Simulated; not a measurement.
**GaAs (F-43m): gap, valleys and masses**

```xyz
2
Lattice="0.0000 2.8334 2.8334 2.8334 0.0000 2.8334 2.8334 2.8334 0.0000" Properties=species:S:1:pos:R:3 pbc="T T T"
Ga    0.0000    0.0000    0.0000
As    4.2500    4.2500    4.2500
```

Level of theory, where no other is named: r²SCAN, all-electron LAPW, scalar-relativistic. k mesh 8×8×8, fixed occupations, basis error target 1 meV/atom. The cell was relaxed by PAW under this functional.

Extrema are searched on a 12×12×12 mesh and refined by Newton steps; masses come from band slopes 0.005 Å⁻¹ away, 1/m* = (1/ħ²) d²E/dk², negative for holes (the finite step makes the lightest masses up to about 3 % heavy). k is in units of the reciprocal vectors.

(1) Where are the band edges, and is the gap direct?

(2) What are the electron masses at the edge?

(3) Several bands lie at or near the hole edge, or its surface isn't an ellipsoid. What are the masses by direction?

(4) Along the Cartesian direction 001 the conduction slope is 0.7503 eV·Å one step out. What is it four steps out, and what does that say?

(5) What gap does PAW give in the same cell?

(6) Cells strained by ±0.5 % (all lengths, zz alone, equal engineering shears γ in yz, zx, xy; ions relaxed) give deformation potentials. How do the edge levels move, in eV per unit strain against the centre of the top valence set?

Results:

(1) The valence maximum lies at Gamma (0.000, 0.000, 0.000) and the conduction minimum at Gamma (0.000, 0.000, 0.000), so the generalised Kohn-Sham gap of 0.963 eV is direct. A further conduction extremum at L (0.000, 0.000, -0.500) lies 0.391 eV from the edge (4 equivalent points). A further conduction extremum at (0.000, 0.424, 0.424) lies 0.750 eV from the edge (6 equivalent points).

(2) The principal masses are 0.0508, 0.0508, 0.0508 mₑ. One valley has a density-of-states mass (m₁m₂m₃)^(1/3) = 0.0508; the direction-averaged conductivity mass 3/Σ(1/mᵢ) is 0.0508 mₑ.

(3) 

```json
{"direction": "100", "branch from the edge": "1", "its level at the point (eV from the edge)": "0.000", "m*/mₑ": "-0.341"}
{"direction": "100", "branch from the edge": "2", "its level at the point (eV from the edge)": "0.000", "m*/mₑ": "-0.341"}
{"direction": "100", "branch from the edge": "3", "its level at the point (eV from the edge)": "0.000", "m*/mₑ": "-0.0503"}
{"direction": "110", "branch from the edge": "1", "its level at the point (eV from the edge)": "0.000", "m*/mₑ": "-2.35"}
{"direction": "110", "branch from the edge": "2", "its level at the point (eV from the edge)": "0.000", "m*/mₑ": "-0.341"}
{"direction": "110", "branch from the edge": "3", "its level at the point (eV from the edge)": "0.000", "m*/mₑ": "-0.0447"}
{"direction": "111", "branch from the edge": "1", "its level at the point (eV from the edge)": "0.000", "m*/mₑ": "-0.794"}
{"direction": "111", "branch from the edge": "2", "its level at the point (eV from the edge)": "0.000", "m*/mₑ": "-0.794"}
{"direction": "111", "branch from the edge": "3", "its level at the point (eV from the edge)": "0.000", "m*/mₑ": "-0.0431"}
{"direction": "11-2", "branch from the edge": "1", "its level at the point (eV from the edge)": "0.000", "m*/mₑ": "-0.837"}
{"direction": "11-2", "branch from the edge": "2", "its level at the point (eV from the edge)": "0.000", "m*/mₑ": "-0.477"}
{"direction": "11-2", "branch from the edge": "3", "its level at the point (eV from the edge)": "0.000", "m*/mₑ": "-0.0446"}
```

(4) 2.837 eV·Å, 3.781 times the first; a parabola would give 4, so the band flattens (non-parabolic).

(5) 0.960 eV, -3 meV from the LAPW value.

(6) 

```json
{"point": "Gamma", "k": "0.00 0.00 0.00", "side": "valence", "bands": "3", "level (eV)": "0.000", "d/dlnV": "0.00", "d/dε_zz": "0.00", "d/dγ": "0.00*", "split/ε_zz": "5.96", "split/γ": "11.54"}
{"point": "Gamma", "k": "0.00 0.00 0.00", "side": "conduction", "bands": "1", "level (eV)": "0.963", "d/dlnV": "-8.02", "d/dε_zz": "-8.02", "d/dγ": "-0.01*", "split/ε_zz": "–", "split/γ": "–"}
{"point": "L", "k": "0.00 -0.50 0.00", "side": "valence", "bands": "2", "level (eV)": "-1.174", "d/dlnV": "1.54", "d/dε_zz": "1.54", "d/dγ": "-2.48", "split/ε_zz": "8.40", "split/γ": "5.90"}
{"point": "L", "k": "0.00 -0.50 0.00", "side": "conduction", "bands": "1", "level (eV)": "1.355", "d/dlnV": "-3.09", "d/dε_zz": "-3.09", "d/dγ": "-5.06", "split/ε_zz": "–", "split/γ": "–"}
{"point": "L", "k": "-0.50 -0.50 -0.50", "side": "valence", "bands": "2", "level (eV)": "-1.174", "d/dlnV": "1.54", "d/dε_zz": "1.54", "d/dγ": "7.44", "split/ε_zz": "8.40", "split/γ": "0.00"}
{"point": "L", "k": "-0.50 -0.50 -0.50", "side": "conduction", "bands": "1", "level (eV)": "1.355", "d/dlnV": "-3.09", "d/dε_zz": "-3.09", "d/dγ": "15.17", "split/ε_zz": "–", "split/γ": "–"}
{"point": "general", "k": "0.00 0.42 0.42", "side": "valence", "bands": "2", "level (eV)": "-2.653", "d/dlnV": "3.48", "d/dε_zz": "1.26", "d/dγ": "0.00", "split/ε_zz": "0.95", "split/γ": "11.63"}
{"point": "general", "k": "0.00 0.42 0.42", "side": "conduction", "bands": "1", "level (eV)": "1.714", "d/dlnV": "1.34", "d/dε_zz": "-1.57", "d/dγ": "0.00", "split/ε_zz": "–", "split/γ": "–"}
{"point": "general", "k": "0.42 0.42 0.00", "side": "valence", "bands": "2", "level (eV)": "-2.653", "d/dlnV": "3.48", "d/dε_zz": "7.93", "d/dγ": "0.00", "split/ε_zz": "0.00", "split/γ": "11.63"}
{"point": "general", "k": "0.42 0.42 0.00", "side": "conduction", "bands": "1", "level (eV)": "1.714", "d/dlnV": "1.34", "d/dε_zz": "7.17", "d/dγ": "0.00", "split/ε_zz": "–", "split/γ": "–"}
{"point": "X", "k": "0.50 0.50 0.00", "side": "valence", "bands": "2", "level (eV)": "-2.751", "d/dlnV": "3.59", "d/dε_zz": "8.15", "d/dγ": "0.00*", "split/ε_zz": "0.00", "split/γ": "11.71"}
{"point": "X", "k": "0.50 0.50 0.00", "side": "conduction", "bands": "1", "level (eV)": "1.774", "d/dlnV": "1.77", "d/dε_zz": "6.17", "d/dγ": "0.01*", "split/ε_zz": "–", "split/γ": "–"}
{"point": "X", "k": "0.50 0.00 0.50", "side": "valence", "bands": "2", "level (eV)": "-2.751", "d/dlnV": "3.59", "d/dε_zz": "1.31", "d/dγ": "0.00*", "split/ε_zz": "0.67", "split/γ": "11.71"}
{"point": "X", "k": "0.50 0.00 0.50", "side": "conduction", "bands": "1", "level (eV)": "1.774", "d/dlnV": "1.77", "d/dε_zz": "-0.43", "d/dγ": "0.01*", "split/ε_zz": "–", "split/γ": "–"}
```

For the triplet at Γ the single level moves against the pair by 3bε_zz and by 3√3 d (γ/2), so b = -1.99 eV and d = -4.44 eV.

Sets with another level within 0.15 eV are left out, since it mixes in under strain; the reference set stays in any case. Entries marked * vanish by symmetry to first order; what they show is the residue of the finite step. These cells use a basis error target of 0.5 meV/atom.

Caveats: no spin-orbit coupling on heavy atoms; semilocal gaps are low, and what follows the gap (onsets, screening, light masses) shifts with it; without spin-orbit coupling, bands that meet at the valence top are not the light and heavy holes of experiment; the frozen-core PAW files of the compared runs were fitted under PBE, their cores solved anew for this functional.

Time and hardware: 12 timed runs behind this (inputs of 2 atoms) needed 15 s to 3.2 min of wall time each (median 57 s), on one thread of Arm Neoverse V1. Of these: r2SCAN band structure, 2 min. Launch command: `dft run input.yaml --threads 1 --pin off --max-ram 3072MiB --backend cpu --events-out ev --progress --plain --runs-dir out`. The hosts were shared with other jobs. The program was a development build.
